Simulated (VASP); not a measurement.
# TlBr: A learned difference between two levels of theory, by structures for the difference

TlBr, Pm-3m (no. 221), 16 atoms in the cell. PBE, delta-learned machine-learned force field; PAW potentials Tl, Br (PBE set).

| Structures for the difference | Force error with the learned difference (meV/Å) | Force error of the base level alone (meV/Å) | Time for a frame with the difference (s) | Time for a frame at the target level (s) |
|---|---|---|---|---|
| 8 | 2.8 | 10.3 | 10.4 | 30.4 |
| 30 | 2.8 | 10.3 | 8.9 | 24.8 |

## Input of the first row

INCAR.step1:
```
SYSTEM = TlBr
  PREC = Normal
  ENCUT = 280
  EDIFF = 1E-6
  ISMEAR = 0
  SIGMA = 0.05
  ALGO = Normal
  LREAL = Auto
  LASPH = .True.
  NELM = 80
  NELMIN = 4
  LWAVE = .False.
  LCHARG = .False.
  GGA = PE
  KPAR = 4
  IBRION = 11
  ISIF = 2
  NSW = 8
  ISYM = 0
```

INCAR.step2, as INCAR.step1 but for:
```
- GGA = PE
+ METAGGA = R2SCAN
+ LMIXTAU = .True.
```

INCAR.step3:
```
SYSTEM = TlBr
  ML_LMLFF = .True.
  ML_MODE = select
  ML_ICRITERIA = 0
  ML_CTIFOR = 0.002
  LWAVE = .False.
  LCHARG = .False.
```

INCAR.step4:
```
SYSTEM = TlBr
  ML_LMLFF = .True.
  ML_MODE = refit
  LWAVE = .False.
  LCHARG = .False.
```

INCAR.step7:
```
SYSTEM = TlBr
  PREC = Normal
  ENCUT = 280
  EDIFF = 1E-6
  ISMEAR = 0
  SIGMA = 0.05
  ALGO = Normal
  LREAL = Auto
  LASPH = .True.
  NELM = 80
  NELMIN = 4
  LWAVE = .False.
  LCHARG = .False.
  GGA = PE
  KPAR = 4
  IBRION = 11
  ISIF = 2
  NSW = 8
  ISYM = 0
  ML_LMLFF = .True.
  ML_MODE = delta
  ML_OUTPUT_MODE = 1
```

KPOINTS.step1:
```
k-points
0
Monkhorst-Pack
  2 2 2
```

KPOINTS.step3:
```
k-points
0
Gamma
  1 1 1
```

POSCAR.fr.step1:
```
  0.991284960293    0.020015128861    0.044205890160
  0.996300480454    0.988190584492    0.522727135364
  0.983401143859    0.533116264656    0.991875389732
  0.006335474697    0.500044163838    0.489099845684
  0.475723520496    0.998787071184    0.040466706154
  0.491452411247    0.978873396666    0.531144527058
  0.469590285423    0.489742150319    0.047988034098
  0.506384607820    0.459373599197    0.529850412908
  0.214862739492    0.234789179552    0.283807470497
  0.248608080882    0.229801858165    0.794698005733
  0.242782752431    0.748795008414    0.289246739268
  0.258635164981    0.736993496107    0.763433381632
  0.723695893253    0.254409183198    0.266534209655
  0.725530150714    0.233618693765    0.768063352448
  0.759805546856    0.740811982534    0.262531249755
  0.715803112610    0.751304595352    0.802376782639

  0.992480051717    0.963383936273    0.023405361761
  0.972704354472    0.979277145831    0.504681750072
  0.948382615317    0.462738698840    0.013615180355
  0.016136921650    0.499194170179    0.515939554451
  0.497968459945    0.974728259184    0.990774467325
  0.495142576548    0.983579695627    0.511844680333
  0.469491091332    0.483153133689    0.029071665401
  0.498615188612    0.461071317956    0.539029846967
  0.230515202529    0.214525628502    0.279610212777
  0.257119132140    0.255463206423    0.816395474629
  0.256008150087    0.742194441101    0.289856418160
  0.220993770621    0.750259634257    0.749161260452
  0.725084225808    0.235580010658    0.263062586696
  0.746041851679    0.222740980404    0.778787586799
  0.761554295746    0.726297929457    0.302050874934
  0.739431689219    0.738963138865    0.768621137540

  0.957920713113    0.996609115149    0.027607295845
  0.936505227136    0.003982338123    0.516458743756
  0.979284789163    0.475161880030    0.985179734680
  0.958929140695    0.533310137607    0.492537015830
  0.475060083043    0.983932142907    0.023718478573
  0.412985209124    0.973384096511    0.543388898939
  0.474291282451    0.486466644733    0.989467631595
  0.445013191959    0.484214052985    0.473399896488
  0.220643812830    0.231054975527    0.258372403532
  0.208560209353    0.223197271170    0.775247350999
  0.189460935587    0.767739400367    0.276335891889
  0.209708738548    0.715142918521    0.774597456781
  0.733739101197    0.258087478951    0.284647891206
  0.701139855582    0.220268366491    0.773991118230
  0.710474521069    0.749066728208    0.282911215725
  0.728835075225    0.731625294433    0.808542226045

  0.998930147761    0.976758475194    0.040992447897
  0.928045779503    0.051358368614    0.516723204854
  0.949406175722    0.485485017069    0.001555223949
  0.027565064511    0.510589643053    0.520362206088
  0.491612092931    0.018800608627    0.041676266022
  0.439345420569    0.995506192987    0.533002607900
  0.480980805975    0.480416178771    0.015607100802
  0.469027154795    0.484561353447    0.526976512243
  0.225961992979    0.278085107439    0.214275138663
  0.205253838554    0.241849336559    0.754944262713
  0.235835735324    0.749682356318    0.272136918026
  0.244371202473    0.747432970899    0.813345738160
  0.752716552564    0.257493941670    0.261978549271
  0.693858583574    0.239928460126    0.773084508068
  0.720303759249    0.776025195205    0.276188384204
  0.714144145536    0.752431067870    0.760454250211

  0.956228333424    0.976016889176    0.071155694976
  0.022171130884    0.033217560385    0.572139670268
  0.017285281100    0.467037612074    0.042408770498
  0.962292414368    0.524390551010    0.518819602505
  0.431320652081    0.936112904162    0.060684510832
  0.520280826523    0.005738290994    0.530674194336
  0.535850441031    0.482466407294    0.038128031781
  0.481312444164    0.533581738502    0.555343213270
  0.245033715009    0.254599916962    0.275729607124
  0.267445008837    0.252619296857    0.754220987409
  0.242417870071    0.731167666954    0.304419050235
  0.204590339636    0.715087225438    0.800738458040
  0.713806662133    0.226796811403    0.296681877125
  0.733693513431    0.246309839512    0.802678186637
  0.736653451851    0.727319437141    0.275376642703
  0.735851469017    0.753684115018    0.809800485440

  0.953147182600    0.981005221827    0.977711061897
  0.962944037254    0.052625977788    0.502682837171
  0.951041345339    0.481044161851    0.019819734434
  0.933302198369    0.584032061685    0.475168175309
  0.469098822036    0.036169804725    0.024878319446
  0.469939495189    0.002376210975    0.525173637057
  0.432446183998    0.528016377769    0.034675614906
  0.445062955598    0.503343993402    0.535994328286
  0.209725262624    0.252398791154    0.251501548024
  0.213952880078    0.249784900595    0.777914836163
  0.211447745840    0.775085463908    0.248769678171
  0.184600974615    0.723080241224    0.734521082369
  0.705341723642    0.276843357683    0.279206227740
  0.707000702947    0.255776753051    0.756340145699
  0.712544384519    0.791858434309    0.269900565575
  0.682461138175    0.760833300391    0.775487045713

  0.967638451438    0.994191282641    0.021337742221
  0.935746690159    0.002958765852    0.536896391096
  0.959278605468    0.524780569300    0.007675263426
  0.920932665367    0.497938905163    0.520139710658
  0.460191552368    0.969263572759    0.986862314565
  0.434752583404    0.994768917849    0.504369550589
  0.427090588392    0.433438420055    0.985435880047
  0.445613428551    0.491858961748    0.486141187526
  0.208612008327    0.249732998618    0.257520500372
  0.170763331774    0.222033555339    0.764844524767
  0.214201198277    0.727712644191    0.239761282862
  0.176925051642    0.742806523655    0.736271352472
  0.700635835122    0.203205857773    0.272468290988
  0.712453708895    0.242899020238    0.810301627386
  0.638107106549    0.704761753016    0.240839052352
  0.659428028976    0.760181189063    0.727012664022
```

POSCAR.fr.step2:
```
  0.991284960293    0.020015128861    0.044205890160
  0.996300480454    0.988190584492    0.522727135364
  0.983401143859    0.533116264656    0.991875389732
  0.006335474697    0.500044163838    0.489099845684
  0.475723520496    0.998787071184    0.040466706154
  0.491452411247    0.978873396666    0.531144527058
  0.469590285423    0.489742150319    0.047988034098
  0.506384607820    0.459373599197    0.529850412908
  0.214862739492    0.234789179552    0.283807470497
  0.248608080882    0.229801858165    0.794698005733
  0.242782752431    0.748795008414    0.289246739268
  0.258635164981    0.736993496107    0.763433381632
  0.723695893253    0.254409183198    0.266534209655
  0.725530150714    0.233618693765    0.768063352448
  0.759805546856    0.740811982534    0.262531249755
  0.715803112610    0.751304595352    0.802376782639

  0.992480051717    0.963383936273    0.023405361761
  0.972704354472    0.979277145831    0.504681750072
  0.948382615317    0.462738698840    0.013615180355
  0.016136921650    0.499194170179    0.515939554451
  0.497968459945    0.974728259184    0.990774467325
  0.495142576548    0.983579695627    0.511844680333
  0.469491091332    0.483153133689    0.029071665401
  0.498615188612    0.461071317956    0.539029846967
  0.230515202529    0.214525628502    0.279610212777
  0.257119132140    0.255463206423    0.816395474629
  0.256008150087    0.742194441101    0.289856418160
  0.220993770621    0.750259634257    0.749161260452
  0.725084225808    0.235580010658    0.263062586696
  0.746041851679    0.222740980404    0.778787586799
  0.761554295746    0.726297929457    0.302050874934
  0.739431689219    0.738963138865    0.768621137540

  0.957920713113    0.996609115149    0.027607295845
  0.936505227136    0.003982338123    0.516458743756
  0.979284789163    0.475161880030    0.985179734680
  0.958929140695    0.533310137607    0.492537015830
  0.475060083043    0.983932142907    0.023718478573
  0.412985209124    0.973384096511    0.543388898939
  0.474291282451    0.486466644733    0.989467631595
  0.445013191959    0.484214052985    0.473399896488
  0.220643812830    0.231054975527    0.258372403532
  0.208560209353    0.223197271170    0.775247350999
  0.189460935587    0.767739400367    0.276335891889
  0.209708738548    0.715142918521    0.774597456781
  0.733739101197    0.258087478951    0.284647891206
  0.701139855582    0.220268366491    0.773991118230
  0.710474521069    0.749066728208    0.282911215725
  0.728835075225    0.731625294433    0.808542226045

  0.998930147761    0.976758475194    0.040992447897
  0.928045779503    0.051358368614    0.516723204854
  0.949406175722    0.485485017069    0.001555223949
  0.027565064511    0.510589643053    0.520362206088
  0.491612092931    0.018800608627    0.041676266022
  0.439345420569    0.995506192987    0.533002607900
  0.480980805975    0.480416178771    0.015607100802
  0.469027154795    0.484561353447    0.526976512243
  0.225961992979    0.278085107439    0.214275138663
  0.205253838554    0.241849336559    0.754944262713
  0.235835735324    0.749682356318    0.272136918026
  0.244371202473    0.747432970899    0.813345738160
  0.752716552564    0.257493941670    0.261978549271
  0.693858583574    0.239928460126    0.773084508068
  0.720303759249    0.776025195205    0.276188384204
  0.714144145536    0.752431067870    0.760454250211

  0.956228333424    0.976016889176    0.071155694976
  0.022171130884    0.033217560385    0.572139670268
  0.017285281100    0.467037612074    0.042408770498
  0.962292414368    0.524390551010    0.518819602505
  0.431320652081    0.936112904162    0.060684510832
  0.520280826523    0.005738290994    0.530674194336
  0.535850441031    0.482466407294    0.038128031781
  0.481312444164    0.533581738502    0.555343213270
  0.245033715009    0.254599916962    0.275729607124
  0.267445008837    0.252619296857    0.754220987409
  0.242417870071    0.731167666954    0.304419050235
  0.204590339636    0.715087225438    0.800738458040
  0.713806662133    0.226796811403    0.296681877125
  0.733693513431    0.246309839512    0.802678186637
  0.736653451851    0.727319437141    0.275376642703
  0.735851469017    0.753684115018    0.809800485440

  0.953147182600    0.981005221827    0.977711061897
  0.962944037254    0.052625977788    0.502682837171
  0.951041345339    0.481044161851    0.019819734434
  0.933302198369    0.584032061685    0.475168175309
  0.469098822036    0.036169804725    0.024878319446
  0.469939495189    0.002376210975    0.525173637057
  0.432446183998    0.528016377769    0.034675614906
  0.445062955598    0.503343993402    0.535994328286
  0.209725262624    0.252398791154    0.251501548024
  0.213952880078    0.249784900595    0.777914836163
  0.211447745840    0.775085463908    0.248769678171
  0.184600974615    0.723080241224    0.734521082369
  0.705341723642    0.276843357683    0.279206227740
  0.707000702947    0.255776753051    0.756340145699
  0.712544384519    0.791858434309    0.269900565575
  0.682461138175    0.760833300391    0.775487045713

  0.967638451438    0.994191282641    0.021337742221
  0.935746690159    0.002958765852    0.536896391096
  0.959278605468    0.524780569300    0.007675263426
  0.920932665367    0.497938905163    0.520139710658
  0.460191552368    0.969263572759    0.986862314565
  0.434752583404    0.994768917849    0.504369550589
  0.427090588392    0.433438420055    0.985435880047
  0.445613428551    0.491858961748    0.486141187526
  0.208612008327    0.249732998618    0.257520500372
  0.170763331774    0.222033555339    0.764844524767
  0.214201198277    0.727712644191    0.239761282862
  0.176925051642    0.742806523655    0.736271352472
  0.700635835122    0.203205857773    0.272468290988
  0.712453708895    0.242899020238    0.810301627386
  0.638107106549    0.704761753016    0.240839052352
  0.659428028976    0.760181189063    0.727012664022
```

6 further input files aren't shown.

Commands (each step's output is kept before the next begins):
```
cat potpaw_PBE.64/Tl/POTCAR potpaw_PBE.64/Br/POTCAR > POTCAR
# POSCAR.fr: 7 further structures after the one in POSCAR, taken evenly from ML_AB
cp INCAR.step1 INCAR
cp KPOINTS.step1 KPOINTS
cp POSCAR.step1 POSCAR
mpirun -np 4 vasp_std < POSCAR.fr > vasp.out
# POSCAR.fr: 7 further structures after the one in POSCAR, taken evenly from ML_AB
cp INCAR.step2 INCAR
mpirun -np 4 vasp_std < POSCAR.fr > vasp.out
# ML_AB written from the two interactive runs: energies, forces and stresses of the target level less those of the base level
cp INCAR.step3 INCAR
cp KPOINTS.step3 KPOINTS
cp POSCAR.step3 POSCAR
mpirun -np 4 vasp_gam > vasp.out
cp ML_ABN ML_AB
cp INCAR.step4 INCAR
mpirun -np 4 vasp_gam > vasp.out
# POSCAR.test: 7 further structures after the one in POSCAR, taken evenly from XDATCAR of a force-field run
cp INCAR.step1 INCAR
cp KPOINTS.step1 KPOINTS
cp POSCAR.step5 POSCAR
mpirun -np 4 vasp_std < POSCAR.test > vasp.out
# POSCAR.test: 7 further structures after the one in POSCAR, taken evenly from XDATCAR of a force-field run
cp INCAR.step2 INCAR
mpirun -np 4 vasp_std < POSCAR.test > vasp.out
cp ML_FFN ML_FF
# POSCAR.test: 7 further structures after the one in POSCAR, taken evenly from XDATCAR of a force-field run
cp INCAR.step7 INCAR
mpirun -np 4 vasp_std < POSCAR.test > vasp.out
```

Changes of the last row against the first:
```
(steps 1 and 2)
- NSW = 8
+ NSW = 30
```

VASP 6.6.1 took 763 s on 4 cores (Intel Xeon 6975P-C (Granite Rapids)), a shared host.
